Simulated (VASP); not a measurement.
Wanted: the native input for a VASP 6.6.1 run.

- Task: single point
- Functional: PBE
- Dispersion: D3(BJ)
- Potentials or basis: VASP PAW PBE potentials, release 64 (H, Br)
- Cutoff: 520 eV
- k mesh: 6 × 6 × 4
- Occupations: gaussian, width 0.05 eV
- Spin: no spin polarisation
- Dipole correction: no
- Further INCAR settings: ALGO = Normal; EDIFF = 1e-06; NBANDS = 16

The structure of HBr lies in POSCAR:

```
HBr
1.0
    3.0600000000     -2.7200000000      0.0000000000
    3.0600000000      2.7200000000      0.0000000000
    0.0000000000      0.0000000000      5.6140000000
H Br
2 2
Direct
    0.9250000000      0.0750000000      0.8210000000
    0.0750000000      0.9250000000      0.3210000000
    0.6948529412      0.3051470588     -0.1068756680
    0.2500000000      0.7500000000      0.5000000000
```

The cell isn't the ideal one: atom 3 (Br) moved by (+0.300, -0.600) A along y and z.

One way to write it, as run:

INCAR

```
PREC = Accurate
ENCUT = 520
EDIFF = 1E-6
ISMEAR = 0
SIGMA = 0.05
LREAL = F
LASPH = T
NELM = 100
ALGO = Normal
ISIF = 2
LWAVE = F
LCHARG = F
GGA = PE
IVDW = 12
NBANDS = 16
```

KPOINTS

```
Automatic mesh
0
Gamma
  6 6 4
```

Potentials or basis: VASP PAW PBE potentials, release 64 (H, Br).

The run is started by

```bash
$ cat potpaw_PBE.64/H/POTCAR potpaw_PBE.64/Br/POTCAR > POTCAR
$ mpirun -np 1 vasp_std > vasp.out
```

It gave:

```
Pressure                   : 5.0 GPa
Largest force              : 4.094 eV/Å
Band gap on the k mesh     : 4.54 eV, direct
Dispersion energy per atom : -0.106 eV
```

Caveat: forces of over 1 eV/Å show positions far from the minimum, so gaps and moduli don't describe the material at rest.

Wall time 28 s on 1 thread of Intel(R) Xeon(R) 6975P-C (Granite Rapids), on a shared host, peak memory 0.22 GiB.
